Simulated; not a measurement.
Wanted: the native input for a run.

```
Task                : band structure
Functional          : r2SCAN
Potentials or basis : all-electron LAPW, scalar-relativistic
Cutoff              : 168 eV (chosen from the basis error)
Basis error allowed : 0.001 eV/atom
k mesh              : 8 × 8 × 8
Occupations         : fermi-dirac, width 0.05 eV
Spin                : no spin polarisation
```

Crystal: LaS.

```
La S
1.0
     0.00000    2.92700    2.92700
     2.92700    0.00000    2.92700
     2.92700    2.92700    0.00000
La S
1 1
Direct
  0.00000 0.00000 0.00000
  0.50000 0.50000 0.50000
```

One way to write it, as run:

input.yaml

```yaml
crystal:
  lattice:
    - [0.0, 2.927, 2.927]
    - [2.927, 0.0, 2.927]
    - [2.927, 2.927, 0.0]
  atoms:
    - { symbol: La, position: [0.0, 0.0, 0.0] }
    - { symbol: S, position: [0.5, 0.5, 0.5] }
kpoints:
  mp_grid: { grid: [8, 8, 8] }
  band_path:
    path:
      - [0.0, 0.0, 0.0]
      - [0.5, 0.0, 0.5]
      - [0.5, 0.25, 0.75]
      - [0.375, 0.375, 0.75]
      - [0.0, 0.0, 0.0]
      - [0.5, 0.5, 0.5]
      - [0.625, 0.25, 0.625]
      - [0.5, 0.25, 0.75]
    npoints: 10
scf:
  occupations: { method: fermi_dirac, width: 0.05 }
hamiltonian:
  xc: r2scan
  pseudopotentials: { kind: all_electron, lapw: { basis_error: 0.001 } }
output:
  forces: true
  stress: true
  eigenvalues: true
```

Potentials or basis: all-electron LAPW, scalar-relativistic.

Command:

```sh
$ dft run input.yaml --threads 2 --pin off --max-ram 6144MiB --backend cpu --events-out ev --progress --plain --runs-dir out
```

Results of the run:

```json
{"Pressure": "1.6 GPa", "Band gap along the path": "none (metal or under the smearing width)"}
```

Caveat: spin-orbit coupling is left out, which moves the levels of the heavy elements.

Run time: 5.8 s on 2 threads of Arm Neoverse V2, with other jobs on the host, peak memory 0.32 GiB.
